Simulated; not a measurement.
# BaAlSiH: what symmetry allows forces and stress to be

```
CELL_PARAMETERS angstrom
4.44211 0.00000 0.00000
-2.22105 3.84698 0.00000
0.00000 0.00000 5.07778
ATOMIC_POSITIONS crystal
Ba 0.00000 0.00000 0.99414
Al 0.66667 0.33333 0.45123
Si 0.33333 0.66667 0.55869
H 0.66667 0.33333 0.13885
```

Computed with an electronic-structure code, DFT PBE, scalar-relativistic, plane waves, PAW.

Plane waves to 420 eV, a k mesh through Γ of 9×9×8 on the computed 4-atom cell and Gaussian smearing (0.05 eV); no spin polarisation.

This distorted cell has space group P3m1, with 6 operations.

Q: Without a calculation: in which directions can each atom feel a force?

A: A force must be left unchanged by every operation that keeps its atom in place, so it lies in the space that those operations leave fixed. Atoms that the group maps onto each other feel forces of one size.
```tsv
atom	site symmetry	operations at the site	equivalent to atom	allowed force (Cartesian)
Ba1	3m.	6	1	along (0.00, 0.00, 1.00)
Al2	3m.	6	2	along (0.00, 0.00, 1.00)
Si3	3m.	6	3	along (0.00, 0.00, 1.00)
H4	3m.	6	4	along (0.00, 0.00, 1.00)
```

That leaves 4 independent force components of 12, tied by 1 condition that the forces sum to zero, so 3 remain. A relaxation in this cell that keeps the symmetry moves the atoms in these directions alone.

Q: And the stress tensor?

A: It must be invariant under the point group, which leaves 2 independent components: yz, xz, xy vanish; xx = yy.

Q: Do the computed values obey this?

A: Yes. Forces (eV/Å):
```
Ba1  0.000  0.000  0.019
Al2  0.000  0.000  1.385
Si3  0.000  0.000 -0.271
H4   0.000  0.000 -1.133
```

Stress (GPa, compression positive, xx yy zz yz xz xy): -2.98 -2.98 3.72 0.00 0.00 0.00. The program imposes the same operations on density, forces and stress, so this confirms the analysis and is no independent test of the calculation.

Cost: the PBE single point behind this (4 atoms in its input) took 29 s of wall time on one thread (processor not recorded). Command: `dft run input.yaml --threads 1 --pin off --max-ram 1331MiB --backend cpu --events-out ev --progress --plain --runs-dir out`. The program was a development build.
